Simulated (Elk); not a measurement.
# TiCo under changes of volume

One of the cells (13.580 Å³/atom); the others are scaled copies at fixed shape and fractional positions:

```
Co Ti
1.0
     3.00589    0.00000    0.00000
     0.00000    3.00589    0.00000
     0.00000    0.00000    3.00589
Co Ti
1 1
Direct
  0.50000 0.50000 0.50000
  0.00000 0.00000 0.00000
```

The cell comes from a database or a generator and needn't be the stable form of this composition.

```yaml
Program: Elk 11.2.3 (patched build)
Functional: PBEsol
Potentials_or_basis: APW+lo converged
rgkmax: 10
k_mesh: 9 × 9 × 9
Occupations: fermi-dirac, width 0.05 eV
Spin: collinear spin, ferromagnetic start
Seed_fields_in_the_spheres: "[2.0, 1.0] a.u."
```

```csv
volume (Å³/atom),energy over the lowest point (meV/atom),moment (μB per cell)
12.515,0.30,0.57
12.781,0.00,0.61
13.047,5.81,0.65
13.580,33.20,0.74
13.846,?,?
14.112,78.12,0.82
```

Task: What does the run at 13.846 Å³/atom give?

Result: Energy over the lowest point 53.75 meV/atom; moment 0.79 μB per cell.

Worked out: A Birch-Murnaghan fit of order 3 (a polynomial in V^(-2/3)) to the other rows has its minimum at 12.66 Å³/atom with B0 = V·E''(V) = 183 GPa and B' = 4.2. It gives 53.70 meV/atom at 13.846 Å³/atom, against the run's 53.75. A straight line through the other rows of the moment, of slope 0.158 μB per Å³/atom, gives 0.78 μB, against the run's 0.79.

Energies are extrapolated to zero smearing.

Caveats: no other magnetic states were tried; some core charge leaks from the spheres.

Timing: 6 timed runs behind this (PBEsol equation of state; inputs of 2 atoms) took 4.8 to 4.9 min of wall time each (median 4.8 min), on 2 threads of Arm Neoverse N1. Launch command: `OMP_NUM_THREADS=2 elk`. The hosts were shared with other jobs, which can slow a run.
